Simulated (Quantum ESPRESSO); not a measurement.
# AlP (F-43m) in Quantum ESPRESSO: further runs

Runs on AlP. Level: PBEsol. Tasks: single point.

Program: Quantum ESPRESSO 7.5. These are calculated values, not measurements. Logs are shortened: lines on timing, memory, paths and dates and some standing lists are left out, and cuts for length are marked.

**Measured values to compare with.**

From a printed reference work, data compilation, for a bulk crystal of AlP at 4.2 K: band gap 2.505 eV (indirect).

The runs below are set against these values where they give the same quantity.

**1. The structure**

Symmetry: F-43m, No. 216, cubic system. The conventional cell has a = 5.451 Å, b = 5.451 Å, c = 5.451 Å, α = 90.00°, β = 90.00°, γ = 90.00°. P (site symmetry -43m) has 4 Al at 2.36 Å as nearest neighbours. Al (site symmetry -43m) has 4 P at 2.36 Å as nearest neighbours.

**2. Single point, PBEsol**

Contents of scf.in:

```
&CONTROL
  calculation = 'scf'
  prefix = 'pwscf'
  outdir = './tmp'
  pseudo_dir = './pseudo'
/
&SYSTEM
  ibrav = 0
  nat = 2
  ntyp = 2
  ecutwfc = 44
  nbnd = 9
  occupations = 'smearing'
  smearing = 'fd'
  degauss = 0.00367493
  force_symmorphic = .true.
/
&ELECTRONS
  conv_thr = 4d-10
  electron_maxstep = 120
  mixing_beta = 0.5
/
ATOMIC_SPECIES
P     30.9738 P.upf
Al    26.9815 Al.upf
CELL_PARAMETERS angstrom
   0.0000000000    2.7255000000    2.7255000000
   2.7255000000    0.0000000000    2.7255000000
   2.7255000000    2.7255000000    0.0000000000
ATOMIC_POSITIONS crystal
P      0.7500000000    0.7500000000    0.7500000000
Al     0.0000000000    0.0000000000    0.0000000000
K_POINTS automatic
12 12 12 0 0 0
```

Contents of nscf.in:

```
&CONTROL
  calculation = 'nscf'
  prefix = 'pwscf'
  outdir = './tmp'
  pseudo_dir = './pseudo'
/
&SYSTEM
  ibrav = 0
  nat = 2
  ntyp = 2
  ecutwfc = 44
  nbnd = 34
  occupations = 'fixed'
  force_symmorphic = .true.
/
&ELECTRONS
  conv_thr = 1d-08
  diago_full_acc = .true.
  diago_thr_init = 1d-06
/
ATOMIC_SPECIES
P     30.9738 P.upf
Al    26.9815 Al.upf
CELL_PARAMETERS angstrom
   0.0000000000    2.7255000000    2.7255000000
   2.7255000000    0.0000000000    2.7255000000
   2.7255000000    2.7255000000    0.0000000000
ATOMIC_POSITIONS crystal
P      0.7500000000    0.7500000000    0.7500000000
Al     0.0000000000    0.0000000000    0.0000000000
K_POINTS automatic
12 12 12 0 0 0
```

Potentials or basis: PseudoDojo 0.4.1 SR PBEsol standard.

Command:

```bash
> OMP_NUM_THREADS=1 pw.x -in scf.in > scf.out
> OMP_NUM_THREADS=1 pw.x -in nscf.in > nscf.out
```

scf.out:

```text
This program is part of the open-source Quantum ESPRESSO suite
     for quantum simulation of materials; please cite
[... 9 lines left out ...]
     --------------------
     sticks:   dense  smooth     PW     G-vecs:    dense   smooth      PW
     Sum         649     649    199                10849    10849    1917

     Using Slab Decomposition

     bravais-lattice index     =            0
     lattice parameter (alat)  =       7.2838  a.u.
     unit-cell volume          =     273.2531 (a.u.)^3
     number of atoms/cell      =            2
     number of atomic types    =            2
     number of electrons       =         8.00
     number of Kohn-Sham states=            9
     kinetic-energy cutoff     =      44.0000  Ry
     charge density cutoff     =     176.0000  Ry
     scf convergence threshold =      4.0E-10
     mixing beta               =       0.5000
     number of iterations used =            8  plain     mixing
     Exchange-correlation= PBESOL
                           (   1   4  10   8   0   0   0)

     celldm(1)=   7.283834  celldm(2)=   0.000000  celldm(3)=   0.000000
     celldm(4)=   0.000000  celldm(5)=   0.000000  celldm(6)=   0.000000

     crystal axes: (cart. coord. in units of alat)
               a(1) = (   0.000000   0.707107   0.707107 )
               a(2) = (   0.707107   0.000000   0.707107 )
               a(3) = (   0.707107   0.707107   0.000000 )

     reciprocal axes: (cart. coord. in units 2 pi/alat)
               b(1) = ( -0.707107  0.707107  0.707107 )
               b(2) = (  0.707107 -0.707107  0.707107 )
               b(3) = (  0.707107  0.707107 -0.707107 )

     PseudoPot. # 1 for P  read from file:
     P.upf
     Pseudo is Norm-conserving + core correction, Zval =  5.0
     Generated using ONCVPSP code by D. R. Hamann
     Using radial grid of 1298 points,  6 beta functions with:
                l(1) =   0
                l(2) =   0
                l(3) =   1
                l(4) =   1
                l(5) =   2
                l(6) =   2

     PseudoPot. # 2 for Al read from file:
     Al.upf
     Pseudo is Norm-conserving + core correction, Zval =  3.0
     Generated using ONCVPSP code by D. R. Hamann
     Using radial grid of 1876 points,  6 beta functions with:
                l(1) =   0
                l(2) =   0
                l(3) =   1
                l(4) =   1
                l(5) =   2
                l(6) =   2

     atomic species   valence    mass     pseudopotential
     P                 5.00    30.97380     P ( 1.00)
     Al                3.00    26.98150     Al( 1.00)

     24 Sym. Ops. (no inversion) found

   Cartesian axes

     site n.     atom                  positions (alat units)
         1        P      tau(   1) = (   1.0606602   1.0606602   1.0606602  )
         2        Al     tau(   2) = (   0.0000000   0.0000000   0.0000000  )

     number of k points=    72  Fermi-Dirac smearing, width (Ry)=  0.0037
                       cart. coord. in units 2pi/alat
        k(    1) = (   0.0000000   0.0000000   0.0000000), wk =   0.0011574
        k(    2) = (   0.0589256   0.0589256  -0.0589256), wk =   0.0092593
        k(    3) = (   0.1178511   0.1178511  -0.1178511), wk =   0.0092593
        k(    4) = (   0.1767767   0.1767767  -0.1767767), wk =   0.0092593
        k(    5) = (   0.2357023   0.2357023  -0.2357023), wk =   0.0092593
        k(    6) = (   0.2946278   0.2946278  -0.2946278), wk =   0.0092593
[... 64 lines left out ...]
        k(   71) = (  -0.7071068   0.2357023   0.0000000), wk =   0.0138889
        k(   72) = (  -0.7071068   0.3535534   0.0000000), wk =   0.0069444

     Dense  grid:    10849 G-vectors     FFT dimensions: (  32,  32,  32)

     Initial potential from superposition of free atoms

     starting charge       7.9975, renormalised to       8.0000
     Starting wfcs are    8 randomized atomic wfcs +    1 random wfcs

     Self-consistent Calculation

     iteration #  1     ecut=    44.00 Ry     beta= 0.50
     Davidson diagonalization with overlap
     ethr =  1.00E-02,  avg # of iterations =  7.1

     total energy              =     -18.55416537 Ry
     estimated scf accuracy    <       0.08861721 Ry

     iteration #  2     ecut=    44.00 Ry     beta= 0.50
     Davidson diagonalization with overlap
     ethr =  1.11E-03,  avg # of iterations =  1.7

     total energy              =     -18.56645135 Ry
     estimated scf accuracy    <       0.00668701 Ry

     iteration #  3     ecut=    44.00 Ry     beta= 0.50
     Davidson diagonalization with overlap
     ethr =  8.36E-05,  avg # of iterations =  4.3
[... 22 lines left out ...]
     total energy              =     -18.56672970 Ry
     estimated scf accuracy    <       0.00000002 Ry

     iteration #  7     ecut=    44.00 Ry     beta= 0.50
     Davidson diagonalization with overlap
     ethr =  2.81E-10,  avg # of iterations =  3.9

     total energy              =     -18.56672973 Ry
     estimated scf accuracy    <       0.00000002 Ry

     iteration #  8     ecut=    44.00 Ry     beta= 0.50
     Davidson diagonalization with overlap
     ethr =  2.81E-10,  avg # of iterations =  1.7

     End of self-consistent calculation

          k = 0.0000 0.0000 0.0000 (  1363 PWs)   bands (ev):

    -6.5360   5.0239   5.0239   5.0239   8.2388   9.5296   9.5296   9.5296
    13.8054

          k = 0.0589 0.0589-0.0589 (  1363 PWs)   bands (ev):

    -6.4579   4.3790   4.9524   4.9524   8.5911   9.6695   9.6695   9.6759
    13.5213

          k = 0.1179 0.1179-0.1179 (  1354 PWs)   bands (ev):

    -6.2293   3.1220   4.7776   4.7776   8.5762   9.9662   9.9662  10.6204
    13.1432

          k = 0.1768 0.1768-0.1768 (  1351 PWs)   bands (ev):

    -5.8701   1.8052   4.5752   4.5752   8.2754  10.1142  10.1142  11.8785
    13.2745
[... 98 lines left out ...]
    -4.6528  -0.3081   2.7968   3.9567   8.3988   9.9884  10.6937  13.2556
    15.0453

          k =-0.1179-0.3536 0.3536 (  1347 PWs)   bands (ev):

    -4.9247   0.1867   2.7557   4.1904   8.6861  10.0598  10.6033  12.6721
    13.4675

          k =-0.0589-0.2946 0.2946 (  1345 PWs)   bands (ev):

    -5.3446   1.0404   2.9105   4.4662   9.0490  10.1960  10.5374  11.5992
    12.4466

          k = 0.0000-0.2357 0.2357 (  1354 PWs)   bands (ev):

    -5.7493   1.9398   3.3633   4.7151   9.3182   9.9825  10.2802  11.1080
    12.1393

          k = 0.3536 0.0000 0.0000 (  1355 PWs)   bands (ev):

    -5.6413   2.1075   3.7119   3.7119   7.7866   9.0063  12.0651  12.0651
    12.9415

          k = 0.4125 0.0589-0.0589 (  1342 PWs)   bands (ev):

    -5.3092   1.3988   3.3517   3.5064   7.6593   8.7651  12.1316  12.4720
    14.2804

          k = 0.4714 0.1179-0.1179 (  1349 PWs)   bands (ev):

    -4.9137   0.6483   2.8170   3.4163   7.6657   9.2601  11.9364  12.3799
    15.6684

          k =-0.1768-0.5303 0.5303 (  1348 PWs)   bands (ev):

    -4.5626   0.0713   2.3089   3.4506   7.7005  10.2535  11.8624  12.0860
    15.7546

          k =-0.1179-0.4714 0.4714 (  1346 PWs)   bands (ev):

    -4.4255  -0.1202   1.9589   3.6043   7.8843  10.9886  11.7979  12.3197
    14.7351

          k =-0.0589-0.4125 0.4125 (  1344 PWs)   bands (ev):

    -4.5942   0.1495   1.8532   3.8581   8.2355  11.1521  11.5506  12.4742
    13.4740

          k = 0.0000-0.3536 0.3536 (  1340 PWs)   bands (ev):

    -4.9546   0.6358   2.1372   4.1707   8.7060  11.0351  11.1692  11.5676
    12.5785

          k = 0.4714 0.0000-0.0000 (  1347 PWs)   bands (ev):

    -5.0332   0.9744   3.2666   3.2666   7.1177   8.1032  13.4328  13.4328
    14.5883

          k = 0.5303 0.0589-0.0589 (  1343 PWs)   bands (ev):

    -4.6948   0.4492   2.8665   3.1435   7.0617   8.0759  13.5744  13.7441
    15.8698

          k =-0.1179-0.5893 0.5893 (  1343 PWs)   bands (ev):

    -4.3841   0.0668   2.2074   3.1499   7.1718   8.8374  13.3919  13.5222
    16.1332
[... 8 lines left out ...]
    -4.3229   0.0862   1.4180   3.5326   7.7359  11.3436  12.5426  12.7788
    13.8751

          k = 0.5893 0.0000-0.0000 (  1347 PWs)   bands (ev):

    -4.4373   0.0564   2.9838   2.9838   6.6303   7.5610  14.8814  14.8814
    16.1789

          k =-0.0589-0.6482 0.6482 (  1343 PWs)   bands (ev):

    -4.2234  -0.1977   2.6142   2.9546   6.7175   7.7486  15.0495  15.0694
    16.3885

          k = 0.0000-0.5893 0.5893 (  1338 PWs)   bands (ev):

    -4.1465  -0.1829   1.9903   3.0584   6.9964   8.6996  14.4151  14.7476
    15.0518

          k =-0.7071 0.0000 0.0000 (  1362 PWs)   bands (ev):

    -4.1559  -0.3341   2.8873   2.8873   6.4502   7.3897  16.0299  16.0300
    16.9933

          k = 0.2357 0.1179 0.0000 (  1350 PWs)   bands (ev):

    -6.0296   2.7658   3.9730   4.6032   8.9827   9.5300  10.6391  10.7832
    12.4308

          k = 0.2946 0.1768-0.0589 (  1354 PWs)   bands (ev):

    -5.6795   1.7506   3.5353   4.4243   8.9463   9.7934  10.6902  10.9726
    12.9413

          k = 0.3536 0.2357-0.1179 (  1347 PWs)   bands (ev):

    -5.2515   0.7131   3.2903   4.1851   8.7938   9.6871  10.8737  11.4446
    13.8253

          k =-0.2946-0.4125 0.5303 (  1350 PWs)   bands (ev):

    -4.8532  -0.0877   3.1718   3.9919   8.6841   9.4475  10.7544  12.5579
    14.6445

          k =-0.2357-0.3536 0.4714 (  1352 PWs)   bands (ev):

    -4.6774  -0.4026   3.1384   3.9178   8.6493   9.3501  10.6964  13.2975
    14.7976

          k = 0.3536 0.1179 0.0000 (  1343 PWs)   bands (ev):

    -5.5568   1.7838   3.3969   3.9292   8.2760   9.3803  11.0060  11.9374
    13.4602

          k = 0.4125 0.1768-0.0589 (  1346 PWs)   bands (ev):

    -5.1647   0.9803   2.9335   3.7059   8.3598   9.6625  10.7603  12.2132
    14.3062

          k =-0.2357-0.4714 0.5893 (  1346 PWs)   bands (ev):

    -4.7656   0.2414   2.5990   3.5322   8.3645  10.1103  10.9672  12.1393
    15.1064

          k =-0.1768-0.4125 0.5303 (  1347 PWs)   bands (ev):

    -4.5176  -0.1725   2.3644   3.5177   8.4622   9.9684  11.7666  12.3449
    14.3952

          k =-0.1179-0.3536 0.4714 (  1349 PWs)   bands (ev):

    -4.5794  -0.0645   2.2578   3.6636   8.7005   9.8429  11.7763  12.4527
    14.1064

          k =-0.0589-0.2946 0.4125 (  1348 PWs)   bands (ev):

    -4.9052   0.4896   2.3475   3.9234   9.0406   9.8327  11.1589  11.9043
    13.6510

          k = 0.0000-0.2357 0.3536 (  1342 PWs)   bands (ev):

    -5.3148   1.1818   2.7541   4.2185   9.2874   9.8016  10.4783  11.5922
    12.9599

          k = 0.4714 0.1179-0.0000 (  1343 PWs)   bands (ev):

    -4.9692   0.8517   2.9410   3.2849   7.6246   8.5746  12.1368  13.3784
    14.8711

          k =-0.1768-0.5303 0.6482 (  1342 PWs)   bands (ev):

    -4.6056   0.3370   2.4106   3.1013   7.7828   9.1082  11.8434  13.6257
    15.4666

          k =-0.1179-0.4714 0.5893 (  1346 PWs)   bands (ev):

    -4.3431   0.0203   1.8987   3.1100   7.9281  10.1801  11.6297  13.4193
    14.5378
[... 13 lines left out ...]
    -4.4039   0.0785   2.6678   2.8352   7.1545   8.0885  13.4319  14.8867
    15.8444

          k =-0.0589-0.5303 0.6482 (  1346 PWs)   bands (ev):

    -4.1971  -0.0860   2.0771   2.8006   7.4609   8.8351  13.1013  14.4658
    15.2735

          k =-0.0000-0.4714 0.5893 (  1343 PWs)   bands (ev):

    -4.1687  -0.0168   1.5697   2.9765   7.7724  10.1078  12.6581  13.0783
    14.8367

          k =-0.7071 0.1179-0.0000 (  1336 PWs)   bands (ev):

    -4.1431  -0.2541   2.5947   2.6592   6.9844   7.9344  14.6360  15.0186
    16.1558

          k =-0.2357-0.4714 0.7071 (  1348 PWs)   bands (ev):

    -4.7932   0.5603   2.2952   3.4003   8.7792   9.7819  10.4544  13.1905
    14.3098

          k =-0.1768-0.4125 0.6482 (  1348 PWs)   bands (ev):

    -4.4621   0.1619   1.9374   3.1116   8.9460  10.0188  10.8406  13.3288
    14.1950

          k =-0.1179-0.3536 0.5893 (  1338 PWs)   bands (ev):

    -4.3219  -0.0155   1.8335   2.9983   8.9749   9.9169  11.8545  12.5987
    13.8562

          k =-0.1179-0.4714 0.7071 (  1348 PWs)   bands (ev):

    -4.3206   0.1163   2.0620   2.6533   8.3698   9.3889  11.4923  14.1336
    14.8921

          k =-0.0589-0.4125 0.6482 (  1350 PWs)   bands (ev):

    -4.1700   0.0483   1.7176   2.5189   8.7459  10.2977  11.3165  12.5591
    15.2423

          k = 0.0000-0.3536 0.5893 (  1347 PWs)   bands (ev):

    -4.2291   0.1056   1.6021   2.7190   9.0025  10.5682  11.0890  12.3597
    14.8698

          k =-0.7071 0.2357 0.0000 (  1336 PWs)   bands (ev):

    -4.1170  -0.0579   2.0550   2.2950   8.2246   9.2619  12.6008  12.9713
    16.2049

          k =-0.7071 0.3536 0.0000 (  1348 PWs)   bands (ev):

    -4.1036   0.0710   1.7813   2.1415   9.2412  10.9384  11.0686  11.3207
    16.2380

     the Fermi energy is     5.7691 ev

!    total energy              =     -18.56672973 Ry
     estimated scf accuracy    <          2.1E-10 Ry
     smearing contrib. (-TS)   =      -0.00000000 Ry
     internal energy E=F+TS    =     -18.56672973 Ry

     The total energy is F=E-TS. E is the sum of the following terms:
     one-electron contribution =       3.35307657 Ry
     hartree contribution      =       1.80903388 Ry
     xc contribution           =      -6.26012963 Ry
     ewald contribution        =     -17.46871055 Ry

     convergence has been achieved in   8 iterations

=------------------------------------------------------------------------------=
   JOB DONE.
=------------------------------------------------------------------------------=
```

Wall time 25 s (1 thread of Arm Neoverse V2, shared host); peak memory 0.05 GiB.

Results:

* Band gap on the k mesh, mean-field level: 1.43 eV, indirect (least direct gap 3.21 eV)

**3. Single point, PBEsol (volume scaled by 0.88)**

Changes to scf.in since step 2:

```diff
@@ -26,5 +26,5 @@
 CELL_PARAMETERS angstrom
-   0.0000000000    2.7255000000    2.7255000000
-   2.7255000000    0.0000000000    2.7255000000
-   2.7255000000    2.7255000000    0.0000000000
+   0.0000000000    2.6118029641    2.6118029641
+   2.6118029641    0.0000000000    2.6118029641
+   2.6118029641    2.6118029641    0.0000000000
 ATOMIC_POSITIONS crystal
@@ -33,2 +33,2 @@
 K_POINTS automatic
-12 12 12 0 0 0
+8 8 8 0 0 0
```

Changes to nscf.in since step 2:

```diff
@@ -11,3 +11,3 @@
   ecutwfc = 44
-  nbnd = 34
+  nbnd = 124
   occupations = 'fixed'
@@ -24,5 +24,5 @@
 CELL_PARAMETERS angstrom
-   0.0000000000    2.7255000000    2.7255000000
-   2.7255000000    0.0000000000    2.7255000000
-   2.7255000000    2.7255000000    0.0000000000
+   0.0000000000    2.6118029641    2.6118029641
+   2.6118029641    0.0000000000    2.6118029641
+   2.6118029641    2.6118029641    0.0000000000
 ATOMIC_POSITIONS crystal
@@ -31,2 +31,2 @@
 K_POINTS automatic
-12 12 12 0 0 0
+6 6 6 0 0 0
```

Potentials or basis: PseudoDojo 0.4.1 SR PBEsol standard.

Command:

```bash
> OMP_NUM_THREADS=1 pw.x -in scf.in > scf.out
> OMP_NUM_THREADS=1 pw.x -in nscf.in > nscf.out
```

Run time: 18 s. Hardware: 1 thread of Intel Xeon Platinum 8488C (Sapphire Rapids), shared host; peak memory 0.05 GiB.

Results (log left out):

```yaml
Band_gap_on_the_k_mesh_mean-field_level: 1.14 eV, indirect (least direct gap 3.56 eV)
```

Levels at points of the mesh, in eV from the valence-band top:
| k point | band 1 | band 2 | band 3 | band 4 | band 5 | band 6 | band 7 | band 8 |
| --- | --- | --- | --- | --- | --- | --- | --- | --- |
| (0.00, 0.00, 0.00) | -12.35 | 0.00 | 0.00 | 0.00 | 4.31 | 4.67 | 4.67 | 4.67 |
| (0.00, 0.00, -0.50) | -10.31 | -6.22 | -0.85 | -0.85 | 3.21 | 4.75 | 4.75 | 8.42 |
| (0.00, -0.50, -0.50) | -9.50 | -5.83 | -2.41 | -2.41 | 1.14 | 2.29 | 12.08 | 12.08 |

**4. How close it comes**

Step 2. Measured gap of AlP: 2.505 eV (indirect; 4.2 K; a printed reference work, data compilation). This calculation gives 1.43 eV (-1.08 eV). The value is that of PBEsol on a finite k mesh, which can miss the band edges, without temperature or zero-point motion. Semilocal functionals fall short of measured gaps as a rule.
